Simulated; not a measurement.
# Nb2C: a listed cell, distorted in several ways, part 2 of 2

How do energy, forces, pressure and gap of Nb2C change under random distortions, distortions that keep the symmetry, other functionals? Each case is one self-consistent run.

DFT PBE, scalar-relativistic, plane waves, PAW. Earlier steps stand in the parts before.

## Step 6: A distortion that keeps the symmetry

What differs from the listed cell: strain xx, yy, zz, yz, xz, xy = +2.8, +2.8, -0.2, +0.0, +0.0, +0.0 %; atoms moved by 0.10 Å root mean square, at most 0.12 Å.

File input.yaml:

```yaml
crystal:
  lattice:
    - [3.2367170082, 0.0, 0.0]
    - [-1.6183585041, 2.8030791539, 0.0]
    - [0.0, 0.0, 4.9859164207]
  atoms:
    - { symbol: Nb, position: [0.6666666667, 0.3333333333, 0.7731645232] }
    - { symbol: Nb, position: [0.3333333333, 0.6666666667, 0.2268354768] }
    - { symbol: C, position: [0.0, 0.0, 0.0] }
basis:
  ecutwfc: 420
kpoints:
  mp_grid: { grid: [15, 15, 8] }
hamiltonian:
  xc: pbe
scf:
  occupations: { method: gaussian, width: 0.1 }
output:
  forces: true
  stress: true
  eigenvalues: true
  populations: true
```

The log of the run, cut to the lines that bear on the results:

```text
Warning: RAYON_NUM_THREADS=1 ignored (pool sized by the plan → 1); use --threads N
[...]
Pseudopotentials: kind: paw
Pseudopotential: Nb, paw, valence charge 13, recommended cutoff 420 eV (normal), Nb.paw
Pseudopotential: C, paw, valence charge 4, recommended cutoff 420 eV (normal), C.paw
Functional definition: PBE
[...]
Crystal: 3 atoms, lattice volume = 45.236 Å³
Basis set: ecut = 420 eV, 905 PW (Γ), exchange–correlation on 48×48×72 points (8 copies of the dense FFT grid, shifted against one another)
Bands: 19, of which v1, the nominal top of the filled ones, is band 15 counted from 1 (14 counted from 0)
Symmetry: 12 space group operations
Space group: P-3m1 (ITA 164), of the structure as read, at distance tolerance 3.6e-5 Å
k-points: 192 of 1800
[...]
SCF iter   1: F=—  HF=-9356.711043 eV  |F-HF|=—  |Δ(HF+E_count)|=         —  Δρ=7.15e-3  dr2=2.27e-2  ethr=1.77e-3  ⟨swp⟩=5.2  Hψ=16362  notcnv=0
[...]
SCF converged after 6 iterations
Free energy (F): -9356.706959 eV
[...]
E sigma→0 (E₀):  -9356.700479 eV
Entropy (-TS):   -0.012962 eV (-4.321 meV/atom)
Fermi energy:    15.628391 eV
[...]
--- Forces (eV/Å), atoms counted from 1 ---
  atom   1  Nb    -0.00000000     0.00000000    -1.73385609
  atom   2  Nb     0.00000000    -0.00000000     1.73385609
  atom   3  C     -0.00000000     0.00000000     0.00000000
[...]
--- Stress (GPa, compression-positive) ---
       -6.541936       0.000000       0.000000
        0.000000      -6.541936       0.000000
        0.000000       0.000000       0.748635
  P = ⅓ Tr σ = -4.1117 GPa (-41.117 kbar)
--- Band table (eV; the first three rows and the last of 192) ---
  k-point 0: bands = ["-39.2794", "-39.1247", "-15.7814", "-15.1284", "-15.1284", "-14.9843", "-14.9843", "-14.8671", "4.2003", "9.9853", "11.6583", "11.6583", "13.8162", "15.5744", "15.5744", "16.3030", "16.6422", "16.6422", "18.1996"]
[...]
--- Löwdin populations: 3 sites ---
  site symbol       q [e]
     0     Nb     12.6187
     1     Nb     12.6187
     2      C      4.6115
  spilling = 0.005032 (of n_electrons = 30.000000)
```

Run time: 5.1 s. Hardware: 1 thread of an x86-64 CPU, shared host; peak memory 0.43 GiB.

Per atom:

```csv
atom,Löwdin electrons
Nb1,12.62
Nb2,12.62
C3,4.61
```

The Löwdin counts miss 0.15 of the 30 electrons, which the atomic orbitals do not span, so they are no charges.

## Step 7: Random moves and strain, cell strained

Against the listed cell: strain xx, yy, zz, yz, xz, xy = -0.7, +1.1, +0.5, +0.3, +0.3, +0.6 %; atoms moved by 0.15 Å root mean square, at most 0.18 Å.

File input.yaml:

```yaml
crystal:
  lattice:
    - [3.1260201909, 0.0194569491, 0.0108618891]
    - [-1.5461598832, 2.7454993486, 0.0028850987]
    - [0.0172348473, 0.0152366041, 5.0220846219]
  atoms:
    - { symbol: Nb, position: [0.6806581984, 0.3500026189, 0.7730815528] }
    - { symbol: Nb, position: [0.2746331367, 0.6229487603, 0.2399058556] }
    - { symbol: C, position: [0.0447104987, 0.0270522884, -0.0129874084] }
basis:
  ecutwfc: 420
kpoints:
  mp_grid: { grid: [14, 14, 8] }
hamiltonian:
  xc: pbe
scf:
  occupations: { method: gaussian, width: 0.1 }
output:
  forces: true
  stress: true
  eigenvalues: true
```

The log of the run, cut to the lines that bear on the results:

```text
Warning: RAYON_NUM_THREADS=1 ignored (pool sized by the plan → 1); use --threads N
[...]
[... 4 set-up lines as earlier in the session ...]
[...]
Crystal: 3 atoms, lattice volume = 43.252 Å³
Basis set: ecut = 420 eV, 847 PW (Γ), exchange–correlation on 48×48×72 points (8 copies of the dense FFT grid, shifted against one another)
Bands: 19, of which v1, the nominal top of the filled ones, is band 15 counted from 1 (14 counted from 0)
[... 2 set-up lines as earlier in the session ...]
k-points: 788 of 1568 (time reversal used)
[...]
SCF iter   1: F=—  HF=-9356.467589 eV  |F-HF|=—  |Δ(HF+E_count)|=         —  Δρ=7.07e-3  dr2=2.22e-2  ethr=1.77e-3  ⟨swp⟩=5.2  Hψ=66523  notcnv=0
[...]
SCF iter   6: F=-9356.463589 eV  HF=-9356.463589 eV  |F-HF|=1.18e-8  |Δ(HF+E_count)|=   8.32e-8  Δρ=6.54e-6  dr2=2.82e-8  ethr=3.33e-10  ⟨swp⟩=4.6  Hψ=57906  notcnv=0
[...]
SCF converged after 6 iterations
Free energy (F): -9356.463589 eV
[...]
E sigma→0 (E₀):  -9356.458871 eV
Entropy (-TS):   -0.009436 eV (-3.145 meV/atom)
Fermi energy:    16.580467 eV
[...]
--- Forces (eV/Å), atoms counted from 1 ---
  atom   1  Nb     0.72443270     0.34049243    -2.87055333
  atom   2  Nb     1.34615868     1.40645456     1.67942622
  atom   3  C     -2.07058427    -1.74694604     1.19110741
[...]
--- Stress (GPa, compression-positive) ---
        9.170837       0.728112       1.260022
        0.728112       2.705907       4.211288
        1.260022       4.211288       7.574754
  P = ⅓ Tr σ = 6.4838 GPa (64.838 kbar)
--- Band table (eV; the first three rows and the last of 788) ---
  k-point 0: bands = ["-38.3165", "-38.1593", "-14.8917", "-14.1555", "-14.0821", "-14.0382", "-13.9489", "-13.8739", "4.9303", "10.6673", "12.4668", "12.7527", "14.5951", "16.2900", "16.6746", "16.8118", "17.1151", "17.8667", "18.5240"]
[...]
```

Run time: 22 s. Hardware: 1 thread of an x86-64 CPU, shared host; peak memory 0.85 GiB.

## Step 8: Another functional, on a distorted cell: r2SCAN

What differs from the listed cell: strain xx, yy, zz, yz, xz, xy = +3.6, +3.6, +6.6, +0.0, +0.0, +0.0 %; atoms moved by 0.25 Å root mean square, at most 0.31 Å.

File input.yaml:

```yaml
crystal:
  lattice:
    - [3.263257798, 0.0, 0.0]
    - [-1.631628899, 2.8260641521, 0.0]
    - [0.0, 0.0, 5.3277658693]
  atoms:
    - { symbol: Nb, position: [0.6666666667, 0.3333333333, 0.6873570071] }
    - { symbol: Nb, position: [0.3333333333, 0.6666666667, 0.3126429929] }
    - { symbol: C, position: [0.0, 0.0, 0.0] }
basis:
  ecutwfc: 500
kpoints:
  mp_grid: { grid: [15, 15, 8] }
hamiltonian:
  xc: r2scan
scf:
  occupations: { method: gaussian, width: 0.1 }
output:
  forces: true
  stress: true
  eigenvalues: true
```

The log of the run, cut to the lines that bear on the results:

```text
Warning: RAYON_NUM_THREADS=1 ignored (pool sized by the plan → 1); use --threads N
[...]
[... 1 set-up line as earlier in the session ...]
Pseudopotential: Nb, paw, valence charge 13, recommended cutoff 500 eV (meta_gga), Nb.paw
Pseudopotential: C, paw, valence charge 4, recommended cutoff 500 eV (meta_gga), C.paw
Functional definition: r2SCAN
[...]
Crystal: 3 atoms, lattice volume = 49.134 Å³
Basis set: ecut = 500 eV, 1237 PW (Γ), exchange–correlation on 96×96×160 points (64 copies of the dense FFT grid, shifted against one another)
Bands: 19, of which v1, the nominal top of the filled ones, is band 15 counted from 1 (14 counted from 0)
[... 1 set-up line as earlier in the session ...]
Space group: P-3m1 (ITA 164), of the structure as read, at distance tolerance 3.7e-5 Å
k-points: 192 of 1800
[...]
SCF iter   7: F=-9377.780617 eV  HF=-9377.780617 eV  |F-HF|=3.77e-8  |Δ(HF+E_count)|=   5.46e-7  Δρ=9.60e-6  dr2=5.45e-8  dr2_τ=3.01e-9  ethr=3.33e-10  ⟨swp⟩=3.1  Hψ=15118  notcnv=0
[...]
SCF converged after 7 iterations
Free energy (F): -9377.780617 eV
[...]
E sigma→0 (E₀):  -9377.776533 eV
Entropy (-TS):   -0.008169 eV (-2.723 meV/atom)
Fermi energy:    14.256023 eV
[...]
--- Forces (eV/Å), atoms counted from 1 ---
  atom   1  Nb     0.00000000     0.00000000     5.64158855
  atom   2  Nb    -0.00000000    -0.00000000    -5.64158855
  atom   3  C      0.00000000     0.00000000     0.00000000
[...]
--- Stress (GPa, compression-positive) ---
      -19.024339       0.000000       0.000000
        0.000000     -19.024339      -0.000000
        0.000000      -0.000000     -32.189877
  P = ⅓ Tr σ = -23.4129 GPa (-234.129 kbar)
--- Band table (eV; the first three rows and the last of 192) ---
  k-point 0: bands = ["-42.7346", "-42.4621", "-18.4437", "-17.8512", "-17.8512", "-17.5506", "-17.5506", "-17.4333", "2.9230", "9.5894", "11.1710", "13.0718", "13.0718", "13.5725", "13.5725", "14.3701", "15.1157", "15.1157", "15.8804"]
[...]
```

Wall time 8.8 s (1 thread of an x86-64 CPU, shared host); peak memory 0.58 GiB.

## Step 9: A distortion that keeps the symmetry

The change: strain xx, yy, zz, yz, xz, xy = +6.1, +6.1, +0.1, +0.0, +0.0, +0.0 %; atoms moved by 0.06 Å root mean square, at most 0.07 Å.

File input.yaml:

```yaml
crystal:
  lattice:
    - [3.3418097204, 0.0, 0.0]
    - [-1.6709048602, 2.8940921125, 0.0]
    - [0.0, 0.0, 5.0028015754]
  atoms:
    - { symbol: Nb, position: [0.6666666667, 0.3333333333, 0.7339382301] }
    - { symbol: Nb, position: [0.3333333333, 0.6666666667, 0.2660617699] }
    - { symbol: C, position: [0.0, 0.0, 0.0] }
basis:
  ecutwfc: 420
kpoints:
  mp_grid: { grid: [15, 15, 8] }
hamiltonian:
  xc: pbe
scf:
  occupations: { method: gaussian, width: 0.1 }
output:
  forces: true
  stress: true
  eigenvalues: true
```

The log of the run, cut to the lines that bear on the results:

```text
Warning: RAYON_NUM_THREADS=1 ignored (pool sized by the plan → 1); use --threads N
[...]
[... 4 set-up lines as earlier in the session ...]
[...]
Crystal: 3 atoms, lattice volume = 48.385 Å³
Basis set: ecut = 420 eV, 929 PW (Γ), exchange–correlation on 48×48×72 points (8 copies of the dense FFT grid, shifted against one another)
Bands: 19, of which v1, the nominal top of the filled ones, is band 15 counted from 1 (14 counted from 0)
[... 2 set-up lines as earlier in the session ...]
k-points: 192 of 1800
[...]
SCF iter   1: F=—  HF=-9356.191864 eV  |F-HF|=—  |Δ(HF+E_count)|=         —  Δρ=5.20e-3  dr2=1.51e-2  ethr=1.77e-3  ⟨swp⟩=5.2  Hψ=15555  notcnv=0
[...]
SCF iter   6: F=-9356.189577 eV  HF=-9356.189577 eV  |F-HF|=6.54e-9  |Δ(HF+E_count)|=   3.51e-8  Δρ=5.21e-6  dr2=1.62e-8  ethr=3.33e-10  ⟨swp⟩=5.0  Hψ=14823  notcnv=0
[...]
SCF converged after 6 iterations
Free energy (F): -9356.189577 eV
[...]
E sigma→0 (E₀):  -9356.185707 eV
Entropy (-TS):   -0.007740 eV (-2.580 meV/atom)
Fermi energy:    14.544338 eV
[...]
--- Forces (eV/Å), atoms counted from 1 ---
  atom   1  Nb     0.00000000    -0.00000000     2.24431845
  atom   2  Nb    -0.00000000     0.00000000    -2.24431845
  atom   3  C     -0.00000000     0.00000000     0.00000000
[...]
--- Stress (GPa, compression-positive) ---
      -29.534565       0.000000      -0.000000
        0.000000     -29.534565       0.000000
       -0.000000       0.000000     -17.913352
  P = ⅓ Tr σ = -25.6608 GPa (-256.608 kbar)
--- Band table (eV; the first three rows and the last of 192) ---
  k-point 0: bands = ["-40.6203", "-40.5142", "-16.9211", "-16.4971", "-16.4971", "-16.3764", "-16.3764", "-16.2368", "3.5216", "9.7189", "11.9485", "11.9485", "12.6197", "14.6524", "14.6524", "15.0040", "15.3073", "15.3073", "15.9387"]
[...]
```

It took 3.7 s on 1 thread of an x86-64 CPU, shared host; peak memory 0.45 GiB.

## Step 10: Results

This closing draws on all 2 parts.

```
step                                             case  energy (meV/atom)  pressure (GPa)  largest force (eV/Å)  gap on the mesh (eV)
                             listed cell, run earlier                  0            -2.6                  0.30                  0.00
   2             a distortion that keeps the symmetry             +100.2            15.0                  1.87                  0.00
   3             a distortion that keeps the symmetry             +745.4             2.0                  7.57                  0.00
   4               a random distortion, cell strained            +155.5*            13.4                  3.64                  0.00
   5             a distortion that keeps the symmetry             +144.9            -3.1                  1.40                  0.00
   6             a distortion that keeps the symmetry             +103.4            -4.1                  1.73                  0.00
   7           random moves and strain, cell strained            +183.9*             6.5                  2.98                  0.00
   8  another functional, on a distorted cell: r2SCAN                n/a           -23.4                  5.64                  0.00
   9             a distortion that keeps the symmetry             +275.0           -25.7                  2.24                  0.00
```

Energies are counted from the listed cell, with the smearing taken to zero; a star marks another k mesh, which can shift energies by itself, so starred rows don't rank against the others. Other atoms or functionals have another zero of energy (n/a). A gap of 0.00 means none on the mesh at this level.

**Reading.** The listed cell carries -2.6 GPa and forces up to 0.30 eV/Å at this level, so it is not this functional's equilibrium. No comparable point lies below the listed cell. The costliest is step 3, at 745 meV/atom. Among the distorted cells of the listed formula and level the largest force, 7.57 eV/Å, comes in step 3, shared by 2 atoms. The distorted cells of the listed formula and level show no gap on the mesh.
